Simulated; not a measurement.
Single points with PBE, PAW, spin-restricted, at the geometries given.

Problem. Rank them by formation energy per atom at these unrelaxed geometries, against the elements' usual phases, most negative first.
A.
YPb3 (420 eV, 7×7×7 mesh on the cell that ran, as a rule the primitive one, fermi-dirac 0.1064 eV)
```cif
data_structure
_symmetry_space_group_name_H-M 'Pm-3m'
_symmetry_Int_Tables_number 221
_cell_length_a 4.7625
_cell_length_b 4.7625
_cell_length_c 4.7625
_cell_angle_alpha 90.000
_cell_angle_beta 90.000
_cell_angle_gamma 90.000
_cell_volume 108.02
loop_
_atom_site_label
_atom_site_type_symbol
_atom_site_symmetry_multiplicity
_atom_site_Wyckoff_symbol
_atom_site_fract_x
_atom_site_fract_y
_atom_site_fract_z
_atom_site_occupancy
Pb1 Pb 3 c 0.00000 0.50000 0.50000 1
Y1 Y 1 a 0.00000 0.00000 0.00000 1
```
B.
Cs2NaYCl6 (420 eV, 4×4×4 mesh on the cell that ran, as a rule the primitive one, fermi-dirac 0.1 eV)
Space group Fm-3m (No. 225). a = 10.824 Å, b = 10.824 Å, c = 10.824 Å, α = 90.00°, β = 90.00°, γ = 90.00°
| atom | site | symmetry | x | y | z |
| --- | --- | --- | --- | --- | --- |
| Cs | 8c | -43m | 0.2500 | 0.7500 | 0.7500 |
| Y | 4a | m-3m | 0.0000 | 0.0000 | 0.0000 |
| Cl | 24e | 4m.m | 0.2439 | 0.0000 | 0.0000 |
| Na | 4b | m-3m | 0.5000 | 0.0000 | 0.0000 |
C.
CaB2 (420 eV, 10×10×10 mesh on the cell that ran, as a rule the primitive one, fermi-dirac 0.1 eV)
```cif
data_structure
_symmetry_space_group_name_H-M 'I4_1/amd:1'
_symmetry_Int_Tables_number 141
_cell_length_a 3.5101
_cell_length_b 3.5101
_cell_length_c 12.1520
_cell_angle_alpha 90.000
_cell_angle_beta 90.000
_cell_angle_gamma 90.000
_cell_volume 149.72
loop_
_atom_site_label
_atom_site_type_symbol
_atom_site_symmetry_multiplicity
_atom_site_Wyckoff_symbol
_atom_site_fract_x
_atom_site_fract_y
_atom_site_fract_z
_atom_site_occupancy
Ca1 Ca 4 a 0.00000 0.00000 0.00000 1
B1 B 8 e 0.50000 0.50000 0.91700 1
```

Solution. B (-2.19 eV), A (-0.27 eV), C (0.17 eV).

Origins: YPb3, a known structure type with other elements, at an estimated volume; Cs2NaYCl6, a database entry at a rescaled volume; CaB2, a known structure type with other elements, at an estimated volume.

Time and hardware: 3 timed runs behind this (inputs of 4 to 10 atoms) took 17 to 89 s of wall time each, on one thread (processor not recorded). The program was a development build.
